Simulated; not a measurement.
# Ti3InC: structure and electronic properties

One table from this session's results is given with a row withheld; the runs are named, their logs left out.

Method: DFT PBE, scalar-relativistic, plane waves, PAW.

## The system as given

It takes space group Pm-3m (No. 221, cubic). The conventional cell has a = 4.236 Å, b = 4.236 Å, c = 4.236 Å, α = 90.00°, β = 90.00°, γ = 90.00°. Ti (site symmetry 4/mmm) is surrounded by 2 C at 2.12 Å. Around In (site symmetry m-3m) lie 12 Ti at 2.99 Å. C (site symmetry m-3m) is surrounded by 6 Ti at 2.12 Å.

As a file:

```
Ti In C
1.0
     4.23556    0.00000    0.00000
     0.00000    4.23556    0.00000
     0.00000    0.00000    4.23556
Ti In C
3 1 1
Cartesian
  2.1178 2.1178 0.0000
  2.1178 0.0000 2.1178
  0.0000 2.1178 2.1178
  0.0000 0.0000 0.0000
  2.1178 2.1178 2.1178
```

Source of the structure: the Materials Project (structure only).

Set-up of the first run:

(A quick probe on a coarse mesh, which set the mesh and smearing, is not shown.)

Input file input.yaml:

```yaml
crystal:
  lattice:
    - [4.23556108, 0.0, 0.0]
    - [0.0, 4.23556108, 0.0]
    - [0.0, 0.0, 4.23556108]
  atoms:
    - { symbol: Ti, position: [0.5, 0.5, 0.0] }
    - { symbol: Ti, position: [0.5, 0.0, 0.5] }
    - { symbol: Ti, position: [0.0, 0.5, 0.5] }
    - { symbol: In, position: [0.0, 0.0, 0.0] }
    - { symbol: C, position: [0.5, 0.5, 0.5] }
basis:
  ecutwfc: 420
kpoints:
  mp_grid: { grid: [8, 8, 8] }
hamiltonian:
  xc: pbe
scf:
  occupations: { method: gaussian, width: 0.1 }
output:
  forces: true
  stress: true
  eigenvalues: true
relax:
  adjacent_minimum: "off"
  f_tol: 0.005
  max_steps: 80
  cell: { stress_tol: 0.05 }
```

Steps of the session up to this table: The relaxation; Electronic structure at the relaxed geometry; Level of theory: r2SCAN; The same geometry with PBE with spin-orbit coupling; The same geometry with LDA.

One table of the session follows, with a row left open; its other results are not shown here.

```
                       level  pressure (GPa)
                         PBE             0.0
                      r2SCAN            -1.6
PBE with spin-orbit coupling             0.0
                         LDA               ?
```

**Question.** Estimate the row for LDA.

As computed: pressure (GPa): -9.2. In the column «pressure (GPa)» it is the lowest.

All at the geometry relaxed with the first. The spin-orbit run may use another mesh or path, so its gap and time are not quite like for like.

Wall-clock times with 5 atoms in the input, where recorded: PBE cell relaxation, 21 s; PBE single point (2 runs), 1.7 to 69 s each; LDA single point, 65 s; PBE single point with spin-orbit coupling, 67 s; r2SCAN single point, 77 s. They ran on one thread (processor not recorded). Each time covers all that its run computed. The program was a development build.
